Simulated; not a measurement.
# Ga2Se3: how settings move the results

An exercise on one series of results from a longer session: the logs are not shown, and one member is left open.

Program: an electronic-structure code. Level of theory: DFT PBE, scalar-relativistic, plane waves, PAW for the base; runs at other levels say so in their headings and inputs. These are calculated values, not measurements.

## Starting point

The structure is monoclinic, space group Cc (No. 9). Conventional cell: a = 6.660 Å, b = 11.650 Å, c = 6.660 Å, α = 90.00°, β = 108.12°, γ = 90.00°. Around Ga (site symmetry 1) lie 4 Se at 2.32 to 2.47 Å. Ga (site symmetry 1) has 4 Se at 2.34 to 2.48 Å as nearest neighbours. Around Se (site symmetry 1) lie 3 Ga at 2.47 Å. Se (site symmetry 1) has 3 Ga at 2.42 to 2.48 Å as nearest neighbours. Se (site symmetry 1) has 2 Ga at 2.32 to 2.34 Å as nearest neighbours.

Coordinates:

```cif
data_structure
_symmetry_space_group_name_H-M 'P 1'
_symmetry_Int_Tables_number 1
_cell_length_a 6.7097
_cell_length_b 6.7097
_cell_length_c 6.6600
_cell_angle_alpha 98.879
_cell_angle_beta 98.879
_cell_angle_gamma 120.489
_cell_volume 245.56
loop_
_atom_site_label
_atom_site_type_symbol
_atom_site_fract_x
_atom_site_fract_y
_atom_site_fract_z
_atom_site_occupancy
Ga1 Ga 0.21310 0.72670 0.99670 1
Ga2 Ga 0.72670 0.21310 0.49670 1
Ga3 Ga 0.57980 0.42020 0.00000 1
Ga4 Ga 0.42020 0.57980 0.50000 1
Se1 Se 0.61610 0.10170 0.10730 1
Se2 Se 0.10170 0.61610 0.60730 1
Se3 Se 0.25040 0.41400 0.11160 1
Se4 Se 0.41400 0.25040 0.61160 1
Se5 Se 0.94810 0.78950 0.13680 1
Se6 Se 0.78950 0.94810 0.63680 1
```

The structure comes from the Crystallography Open Database; it is used as listed.

Set-up of the first run:

input.yaml reads:

```yaml
crystal:
  lattice:
    - [3.33, -5.825, 0.0]
    - [3.33, 5.825, 0.0]
    - [-2.07131, 0.0, 6.32971]
  atoms:
    - { symbol: Ga, position: [0.2131, 0.7267, 0.9967] }
    - { symbol: Ga, position: [0.7267, 0.2131, 0.4967] }
    - { symbol: Ga, position: [0.5798, 0.4202, 0.0] }
    - { symbol: Ga, position: [0.4202, 0.5798, 0.5] }
    - { symbol: Se, position: [0.6161, 0.1017, 0.1073] }
    - { symbol: Se, position: [0.1017, 0.6161, 0.6073] }
    - { symbol: Se, position: [0.2504, 0.414, 0.1116] }
    - { symbol: Se, position: [0.414, 0.2504, 0.6116] }
    - { symbol: Se, position: [0.9481, 0.7895, 0.1368] }
    - { symbol: Se, position: [0.7895, 0.9481, 0.6368] }
basis:
  ecutwfc: 420
kpoints:
  mp_grid: { grid: [4, 4, 4] }
hamiltonian:
  xc: pbe
scf:
  occupations: { method: gaussian, width: 0.1 }
output:
  forces: true
  stress: true
  eigenvalues: true
```

Run with:

```bash
$ dft run input.yaml --threads 2 --pin off --max-ram 5120MiB --backend cpu --events-out ev --progress --plain --runs-dir out
```

Steps of the session up to this table: A first look at the start; The base run, for reference; Functional set to LDA; Functional set to PBEsol; Functional: r2SCAN.

One of the session's tables, all rows but one given; the rest of the session is left out.

| functional | gap on the mesh (eV) | largest force (eV/Å) |
| --- | --- | --- |
| PBE | ? | ? |
| LDA | 0.99 | 0.348 |
| PBEsol | 1.11 | 0.377 |
| r2SCAN | 1.65 | 0.343 |

**Question.** Estimate the row for PBE.

As computed: gap on the mesh (eV): 1.20; largest force (eV/Å): 0.484. In the column «gap on the mesh (eV)» it lies between PBEsol (1.11) and r2SCAN (1.65).

Times: CPU seconds on a shared machine, a rough guide.

To keep in mind: The listed cell is far from this method's equilibrium (3.0 GPa, forces up to 0.48 eV/Å), so its values are not those of the relaxed crystal.
